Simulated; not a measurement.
**Compressing YOF: a fit and a missing row**

YOF, P4/nmm, a = 3.860 Å, c = 5.500 Å. The structure is a Materials Project entry; whether it is the stable form wasn't checked. The program: PBE, PAW, 420 eV, Γ-centred 6×6×4 mesh on 6 atoms, Gaussian smearing 0.02 eV; no spin polarisation. Shape and atoms are relaxed at each volume; pressure is positive in compression.

| V (Å³/atom) | P (GPa) |
| --- | --- |
| 12.017 | ? |
| 12.427 | 14.25 |
| 12.836 | 8.71 |
| 13.246 | 4.01 |
| 13.656 | 0.02 |
| 14.065 | -3.38 |
| 14.475 | -6.27 |
| 15.021 | -9.46 |

Take V0 = 13.656 Å³/atom, count pressures from its P0 = 0.02 GPa, fit the third-order Birch–Murnaghan form to the other rows, and predict the missing pressure.

With the Eulerian strain f = ½[(V0/V)^(2/3) − 1] and y = (P − P0)/[3f(1 + 2f)^(5/2)], the form is the line y = B0 + 1.5 B0 (B0′ − 4) f. Rows (f, y): 0.03245, 124.9; 0.02107, 124.0; 0.01027, 123.1; -0.00974, 122.2; -0.01904, 121.3; -0.03077, 120.4. Means f = 0.0007067, y = 122.65; Σ(Δf)² = 0.003004, ΣΔfΔy = 0.2054; the slope is their ratio. y = 122.6 + 68.38 f GPa, so B0 = 122.6 GPa and B0′ = 4 + 2 × (68.38)/(3 × 122.6) = 4.37. At V = 12.017, f = 0.04449, y = 125.64 and P = 20.77 GPa. The run gave 20.80 GPa, so the fit is 0.03 GPa too low, a small miss on the scale of the series.

The pressure climbs ever more steeply as YOF is squeezed, and one smooth equation of state describes both the stretched and the compressed cells. The reason lies in the largely ionic bonding: Y³⁺ has an empty 4d shell, and O²⁻ and F⁻ are closed-shell anions, so short-range overlap repulsion grows much faster on compression than the Coulomb attraction that holds the lattice together. The normalised pressure y rises with f in every row, which puts B0′ somewhat above 4, an ordinary value for such a solid.

The miss of 0.03 GPa is no evidence for a higher-order term. Rounding of the pressures weighs most on y near V0, where the strain is small, and the resulting uncertainty in the slope could account for the miss. The successful prediction thus supports a continuous compression branch up to 20.80 GPa, but it doesn't exclude a reconstructive transition to a denser, more highly coordinated structure, which is common among fluorite-related compounds and could be missed by following this small cell.

Wall times with 6 atoms in the input, where recorded: PBE fixed-volume relaxation (7 runs), 4.6 to 5.7 s each on one thread of AMD EPYC 9R45 (Zen 5); PBE cell relaxation, 9.8 s on 4 threads of Arm Neoverse V2. Launch command of the longest: `dft run input.yaml --threads 4 --pin off --max-ram 9216MiB --backend cpu --events-out ev --progress --plain --runs-dir out`. Each time covers all that its run computed. The hosts were shared, so the times are rough. The program was a development build.
